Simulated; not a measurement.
# BW2: the cost of one run

Computed with an electronic-structure code (DFT PBE, scalar-relativistic, plane waves, PAW, unless a step's input says otherwise).

1 further run of the same task is left out (set aside as unsound or not needed).

## (1) The system as given

It takes space group I4/mcm (No. 140, tetragonal). Conventional cell: a = 5.580 Å, b = 5.580 Å, c = 4.790 Å, α = 90.00°, β = 90.00°, γ = 90.00°. Around B (site symmetry 422) lie 8 W at 2.39 Å and 2 B at 2.40 Å. Around W (site symmetry m2m) lie 4 B at 2.39 Å and 3 W at 2.69 to 2.71 Å.

Structure file:

```cif
data_structure
_symmetry_space_group_name_H-M 'P 1'
_symmetry_Int_Tables_number 1
_cell_length_a 4.6157
_cell_length_b 4.6157
_cell_length_c 4.6157
_cell_angle_alpha 105.621
_cell_angle_beta 105.621
_cell_angle_gamma 117.480
_cell_volume 74.58
loop_
_atom_site_label
_atom_site_type_symbol
_atom_site_fract_x
_atom_site_fract_y
_atom_site_fract_z
_atom_site_occupancy
B1 B 0.25000 0.25000 0.00000 1
B2 B 0.75000 0.75000 0.00000 1
W1 W 0.67013 0.17013 0.84026 1
W2 W 0.17013 0.32987 0.50000 1
W3 W 0.32987 0.82987 0.15974 1
W4 W 0.82987 0.67013 0.50000 1
```

It is the result of an earlier relaxation at this level (volume 12.43 Å³/atom; gap on the mesh: none (metal)).

## (2) Tight relaxation for the response runs, with the smearing for a metal

The response runs start from a cell at rest, found with their own mesh and filling of the bands.

input.yaml reads:

```yaml
crystal:
  lattice:
    - [-2.7899795183, 2.7899795183, 2.3952031304]
    - [2.7899795183, -2.7899795183, 2.3952031304]
    - [2.7899795183, 2.7899795183, -2.3952031304]
  atoms:
    - { symbol: B, position: [0.25, 0.25, 0.0] }
    - { symbol: B, position: [0.75, 0.75, 0.0] }
    - { symbol: W, position: [0.6701280187, 0.1701280187, 0.8402560374] }
    - { symbol: W, position: [0.1701280187, 0.3298719813, 0.5] }
    - { symbol: W, position: [0.3298719813, 0.8298719813, 0.1597439626] }
    - { symbol: W, position: [0.8298719813, 0.6701280187, 0.5] }
basis:
  ecutwfc: 420
kpoints:
  mp_grid: { grid: [12, 12, 12] }
hamiltonian:
  xc: pbe
scf:
  occupations: { method: fermi_dirac, width: 0.15 }
output:
  forces: true
  stress: true
  eigenvalues: true
relax:
  adjacent_minimum: "off"
  f_tol: 0.001
  max_steps: 60
  cell: { stress_tol: 0.01 }
```

Launch:

```bash
> dft run input.yaml --threads 8 --pin off --max-ram 22528MiB --backend cpu --events-out ev --progress --plain --runs-dir out
```

What time and memory should one allow on 8 threads of Intel Xeon Platinum 8259CL at 2.50GHz (Skylake/Cascade Lake), shared host?

About 20 s, with a peak of 0.8 GiB.
